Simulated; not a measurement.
# Tl, hcp: geometry optimisation

Level of theory: DFT, revPBE, plane waves (420 eV) with PAW, scalar-relativistic. The PAW files were generated under PBE, with cores re-solved for the functional.

k-point mesh 11×11×6, Fermi-Dirac smearing 0.1 eV, no spin polarisation. Cell and atoms relax.

Starting structure:

```yaml
crystal:
  lattice:
    - [3.4380020186, 0.0, 0.0]
    - [-1.7190010093, 2.9773970864, 0.0]
    - [0.0, 0.0, 5.478]
  atoms:
    - { symbol: Tl, position: [0.3333333333, 0.6666666667, 0.25] }
    - { symbol: Tl, position: [0.6666666667, 0.3333333333, 0.75] }
hamiltonian:
  xc: revpbe
  pseudopotentials:
    kind: paw
    paw:
      Tl: "pseudopotentials/Tl.paw"
basis:
  ecutwfc: 420
  fft_grid_basis: typed
kpoints:
  mp_grid: { grid: [11, 11, 6], shift: [0, 0, 0] }
magnetization:
  spin_polarized: false
scf:
  occupations: { method: fermi_dirac, width: 0.1 }
relax:
  max_steps: 60
  f_tol: 0.01
  cell: {}
```

Problem. What cell does the relaxation end in?

Solution. P6_3/mmc with a = 3.659 Å, c = 5.708 Å (c/a = 1.560); 33.09 Å³ per atom against 28.04 at the start (18.0 %).

Problem. How much energy does the relaxation gain?

Solution. 72.6 meV per atom.

This functional, with no dispersion term, lets the cell expand far past the measured one.

Timing: the revPBE relaxation behind this (2 atoms in its input) needed 25 s (wall time) on one thread (processor not recorded). The program was a development build.
